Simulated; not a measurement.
## C: the effect of exact exchange

Crystal: C.

```
C
1.0
     0.00000    1.78340    1.78340
     1.78340    0.00000    1.78340
     1.78340    1.78340    0.00000
C
2
Direct
  0.49248 0.38838 0.46666
  0.75752 0.86162 0.78334
```

This isn't the form of C at room conditions, which is graphite.

The cell isn't the ideal one: all atoms moved at random, sigma 0.25 Å a component.

Alike in all runs:

| Item | Value |
| --- | --- |
| Program | unnamed code |
| Task | single point |
| Functional | HSE06 form with a typed share of exact exchange |
| Potentials or basis | built-in PAW |
| Cutoff | 420 eV (not typed: the program's choice for these potentials) |
| k mesh | 7 × 7 × 7 |
| Occupations | fermi-dirac, width 0.05 eV |
| Spin | no spin polarisation |

| exact exchange | pressure (GPa) | largest force (eV/Å) |
| --- | --- | --- |
| 0.05 | ? | ? |
| 0.1 | 85.7 | 15.59 |
| 0.15 | 84.2 | 15.50 |
| 0.2 | 82.7 | 15.41 |
| 0.25 | 81.2 | 15.38 |
| 0.3 | 79.5 | 15.39 |
| 0.4 | 76.3 | 15.42 |
| 0.5 | 73.1 | 15.45 |

**Question.** What does the run with exact exchange 0.05 give?

**Answer.** Pressure 87.2 GPa; largest force 15.65 eV/Å.

Worked out: A straight line through the other rows of the pressure, of slope -31.6 GPa per unit of exact exchange, extrapolates to 87.4 GPa, against the run's 87.2. A parabola through the other rows of the largest force, of slope -2.06 eV/Å per unit of exact exchange there, extrapolates to 15.67 eV/Å, against the run's 15.65.

Caveats: all runs use coarse meshes; the pressure on the cell as given is tens of GPa; the PAW data sets come from PBE, with cores solved anew for the run's functional, which leaves a small shift of forces and pressure; forces of over 1 eV/Å show positions far from the minimum, so gaps and moduli don't describe the material at rest; the thresholds are loose for stress.

Cost: 8 timed runs behind this (inputs of 2 atoms) took 13 to 27 s of wall time each (median 15 s), on 2 threads of AMD EPYC 7R13 (Zen 3) or Arm Neoverse V1, plus one NVIDIA H100 GPU for 2 of the runs. The hosts were shared, so the times are rough. The program was a development build.
